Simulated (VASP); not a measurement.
Crystal: Sb2O3.

```
CELL_PARAMETERS angstrom
0.00000 5.57595 5.57595
5.57595 0.00000 5.57595
5.57595 5.57595 0.00000
ATOMIC_POSITIONS crystal
Sb 0.88527 0.88527 0.88527
Sb 0.90581 0.36473 0.36473
Sb 0.88527 0.88527 0.34419
Sb 0.36473 0.90581 0.36473
Sb 0.34419 0.88527 0.88527
Sb 0.36473 0.36473 0.36473
Sb 0.88527 0.34419 0.88527
Sb 0.36473 0.36473 0.90581
O 0.81375 0.18625 0.18625
O 0.43625 0.06375 0.43625
O 0.18625 0.81375 0.81375
O 0.06375 0.43625 0.06375
O 0.18625 0.81375 0.18625
O 0.43625 0.43625 0.06375
O 0.81375 0.18625 0.81375
O 0.06375 0.06375 0.43625
O 0.43625 0.06375 0.06375
O 0.18625 0.18625 0.81375
O 0.06375 0.43625 0.43625
O 0.81375 0.81375 0.18625
```

Measurements of this composition are mostly on another form, of space group No. 56.

```yaml
Program: VASP 6.6.1
Task: relaxation of cell and atoms
Functional: LDA
Potentials_or_basis: VASP PAW LDA potentials, release 64 (Sb, O)
Cutoff: 600 eV
k_mesh: 4 × 4 × 4
Occupations: gaussian, width 0.03 eV
Spin: no spin polarisation
```

At the start: pressure -0.4 GPa; volume 17.34 Å³/atom.

Question: How do energy, volume and symmetry change on relaxing?

Answer: Over 13 steps the energy falls by 17.4 meV/atom and the volume is 15.69 Å³/atom (-9.5 %); space group Fd-3m (No. 227, to 0.05 Å).

Step by step:
```tsv
step	energy change (eV)	largest force (eV/Å)	pressure (GPa)	volume (Å³)
1	0.0000	0.3871	-0.36	346.73
2	-0.0658	0.1527	-1.84	344.80
3	-0.0831	0.3421	-3.10	343.07
4	-0.1038	0.3335	-3.02	341.67
5	-0.1621	0.3060	-2.77	337.47
6	-0.2589	0.2441	-2.11	329.19
7	-0.3457	0.0993	-0.24	313.03
8	-0.3457	0.1048	-0.32	313.61
9	-0.3469	0.0364	-0.09	313.86
10	-0.3470	0.0243	-0.01	313.93
11	-0.3470	0.0243	0.00	313.94
12	-0.3471	0.0190	-0.02	313.93
13	-0.3473	0.0056	-0.03	313.88
```

Final structure:
```cif
data_structure
_symmetry_space_group_name_H-M 'P 1'
_symmetry_Int_Tables_number 1
_cell_length_a 7.6283
_cell_length_b 7.6283
_cell_length_c 7.6283
_cell_angle_alpha 60.000
_cell_angle_beta 60.000
_cell_angle_gamma 60.000
_cell_volume 313.88
loop_
_atom_site_label
_atom_site_type_symbol
_atom_site_fract_x
_atom_site_fract_y
_atom_site_fract_z
_atom_site_occupancy
Sb1 Sb 0.87979 0.87979 0.87979 1
Sb2 Sb 0.88936 0.37021 0.37021 1
Sb3 Sb 0.87979 0.87979 0.36064 1
Sb4 Sb 0.37021 0.88936 0.37021 1
Sb5 Sb 0.36064 0.87979 0.87979 1
Sb6 Sb 0.37021 0.37021 0.37021 1
Sb7 Sb 0.87979 0.36064 0.87979 1
Sb8 Sb 0.37021 0.37021 0.88936 1
O1 O 0.80634 0.19366 0.19366 1
O2 O 0.44366 0.05634 0.44366 1
O3 O 0.19366 0.80634 0.80634 1
O4 O 0.05634 0.44366 0.05634 1
O5 O 0.19366 0.80634 0.19366 1
O6 O 0.44366 0.44366 0.05634 1
O7 O 0.80634 0.19366 0.80634 1
O8 O 0.05634 0.05634 0.44366 1
O9 O 0.44366 0.05634 0.05634 1
O10 O 0.19366 0.19366 0.80634 1
O11 O 0.05634 0.44366 0.44366 1
O12 O 0.80634 0.80634 0.19366 1
```

The LDA cell relaxation behind this (20 atoms in its input) needed 11 min (wall time) on 4 MPI ranks of Intel Xeon Platinum 8488C (Sapphire Rapids). The command was `mpirun -np 4 vasp_std > vasp.out`. The host was shared with other jobs.
